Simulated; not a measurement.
Input and command of a calculation (plane waves; scalar-relativistic PAW potentials unless the input names others):

```yaml
crystal:
  lattice:
    - [3.5181997508, 0.0, 0.0]
    - [-1.7590998754, 3.0468503597, 0.0]
    - [0.0, 0.0, 13.9736]
  atoms:
    - { symbol: Te, position: [0.3333333333, 0.6666666667, 0.621] }
    - { symbol: Te, position: [0.6666666667, 0.3333333333, 0.121] }
    - { symbol: Te, position: [0.3333333333, 0.6666666667, 0.879] }
    - { symbol: Te, position: [0.6666666667, 0.3333333333, 0.379] }
    - { symbol: Mo, position: [0.3419530156, 0.672976712, 0.2513758633] }
    - { symbol: Mo, position: [0.6666666667, 0.3333333333, 0.75] }
basis:
  ecutwfc: 420
kpoints:
  mp_grid: { grid: [12, 12, 2] }
hamiltonian:
  xc: lda
scf:
  occupations: { method: fermi_dirac, width: 0.3 }
  n_extra_bands: 0
  max_iter: 50
output:
  forces: true
  eigenvalues: true
  stress: true
```

```bash
dft run input.yaml --threads 2 --pin off --max-ram 5120MiB --backend cpu --events-out ev --progress --plain --runs-dir out
```

Question: What will the program do with this input?

Answer: The program refuses it, because of too few bands (scf.n_extra_bands: not typed → 0). Also changed, but not at fault: scf.occupations: {"method": "gaussian", "width": 0.05} → {"method": "fermi_dirac", "width": 0.3}. With the sound run's settings it is accepted.

Abridged log:
```
Error: inconsistent input (scf.n_extra_bands, scf.occupations.method): n_bands = 46 leaves no empty band above the 46 bands per channel that the deck's 92 electrons occupy, and the occupations search for the Fermi level (a smearing at a finite width, or tetrahedra): a level found among occupied bands alone can fill a metal as an insulator; raise scf.n_extra_bands until at least 47 bands are solved (omitted, it auto-derives to 61) (see scf.n_extra_bands in the input reference)
```